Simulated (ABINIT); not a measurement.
TaN:

```
Ta N
1.0
     0.00000    2.21132    2.21132
     2.21132    0.00000    2.21132
     2.21132    2.21132    0.00000
Ta N
1 1
Direct
  0.50000 0.50000 0.50000
  0.00000 0.00000 0.00000
```

The cell comes from a database or a generator and needn't be the stable form of this composition.

Base run:

| Item | Value |
| --- | --- |
| Program | ABINIT 10.8.3 (patched build) |
| Functional | SCAN |
| Potentials or basis | JTH PAW PBE v2.0 |
| Cutoff | 844 eV |
| k mesh | 10 × 10 × 10 |
| Occupations | fermi-dirac, width 0.05 eV |
| Spin | no spin polarisation |

Its results: band gap on the k mesh none (metal or under the smearing width); pressure -8.1 GPa.

Problem. After a change of settings the same cell gave: band gap on the k mesh none (metal or under the smearing width); pressure -12.3 GPa. Which change was it?
A. functional from SCAN to revPBE
B. functional from SCAN to AM05
C. functional from SCAN to PBEsol
D. functional from SCAN to PW91

Solution. B.

Caveats: the PAW data sets were made with another functional, which shifts forces and pressure a little.

Runs at the PBE level aren't shown here.

Run times: 10 timed runs behind this (inputs of 2 atoms) took 32 s to 2.4 min of wall time each (median 37 s), on one thread of Arm Neoverse V2. For example: AM05 single point, 35 s; revPBE single point, 37 s; PW91 single point, 39 s; SCAN single point, 2.3 min. Each time covers all that its run computed. The hosts were shared with other jobs, which can slow a run.
